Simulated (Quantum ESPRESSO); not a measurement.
TlCl:

```
CELL_PARAMETERS angstrom
3.83400 0.00000 0.00000
0.00000 3.83400 0.00000
0.00000 0.00000 3.83400
ATOMIC_POSITIONS crystal
Tl 0.00000 0.00000 0.00000
Cl 0.50000 0.50000 0.50000
```

| Item | Value |
| --- | --- |
| Program | Quantum ESPRESSO 7.5 |
| Task | phonons and Raman activities |
| Functional | PBEsol |
| Potentials or basis | GBRV 1.5 PBEsol |
| Cutoff | 612 eV |
| Density cutoff | 4898 eV |
| k mesh | 4 × 4 × 4, shifted |
| Occupations | fermi-dirac, width 0.05 eV |
| Spin | no spin polarisation |
| Mixing beta | 0.5 |
| Most SCF iterations | 120 |
| SCF threshold | 4e-10 Ry |

The cell and the atoms were relaxed first, to 26.70 Å³/atom (a = 3.766 Å, b = 3.766 Å, c = 3.766 Å, α = 90.00°, β = 90.00°, γ = 90.00°), and the response was taken there.

The first run showed a gap, so the response started from a second, tighter run with fixed occupations.

Q: Where do the zone-centre optical modes lie?

A: T1u at 52 cm⁻¹ (IR). Polar modes are given without the macroscopic field (transverse values).

Optical modes at Γ, degenerate ones joined, polar ones without the macroscopic field:
| cm⁻¹ | components | symmetry | active in | IR intensity, summed ((D/Å)²/amu) |
| --- | --- | --- | --- | --- |
| 52 | 3 | T1u | IR | 10.12 |

Non-resonant Raman activities from finite differences of the dielectric tensor, degenerate modes summed:
| cm⁻¹ | modes | symmetry | activity (Å⁴/amu) |
| --- | --- | --- | --- |
| 52 | 3 | T1u | 0.0 |

Zone-centre frequencies without and with the macroscopic field along z (cm⁻¹):
|  | optical modes in rising order |
| --- | --- |
| without | 52 52 52 |
| with the field | 52 52 162 |

The Quantum ESPRESSO run behind this (2 atoms in its input) took 5.4 min of wall time on one thread of Arm Neoverse V2. The host was shared, so the time is rough.
